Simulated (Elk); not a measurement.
# Ti: a sweep of one setting

```
CELL_PARAMETERS angstrom
2.93573 0.00000 0.00000
-1.46787 2.54242 0.00000
0.00000 0.00000 4.64086
ATOMIC_POSITIONS crystal
Ti 0.33333 0.66667 0.25000
Ti 0.66667 0.33333 0.75000
```

Atoms are numbered in the order listed.

Structure from Materials Project entry mp-46 (possibly hypothetical), not relaxed further.

Sphere radii of the base run: Ti 2.40 bohr.

The calculation used DFT, PBE, all-electron APW+lo, Dirac cores, scalar-relativistic bands (Elk 11.2.3 with local patches).

Sampling and basis: a Γ-centred 13×13×7 k mesh, Fermi–Dirac smearing of 0.0816 eV, R·Kmax = 8 on the mean sphere radius, lmax = 10, no spin polarisation; no run of a second program bears this one out, and levels, gaps and moments can depend on Elk's basis and start. One setting is then changed at a time. Where lmaxapw falls under 7, lmaxo is cut to it too; an energy that falls with a smaller angular cutoff is a truncation error, not a better state.

```
  lmaxapw  free energy less the base's (meV/atom)  Vzz Ti1 (10²¹ V/m²)  Ti1 1s below the Fermi level (eV)  charge in the sphere of Ti1 (e)  loops  basis size at Γ
10 (base)                                     0.0                 1.85                            4862.17                           20.359     16              171
        4                                   -69.9                 1.90                            4862.16                           20.359     16              171
        5                                   -18.0                 1.84                            4862.16                           20.359     16              171
        6                                    -5.0                 1.85                            4862.17                           20.359     16              171
        8                                    -0.9                 1.85                            4862.17                           20.359     16              171
       12                                     0.1                 1.85                            4862.17                           20.359     16              171
```

Run times: 6 timed runs behind this (inputs of 2 atoms) needed 17 to 63 s of wall time each (median 40 s), on one thread (processor not recorded).
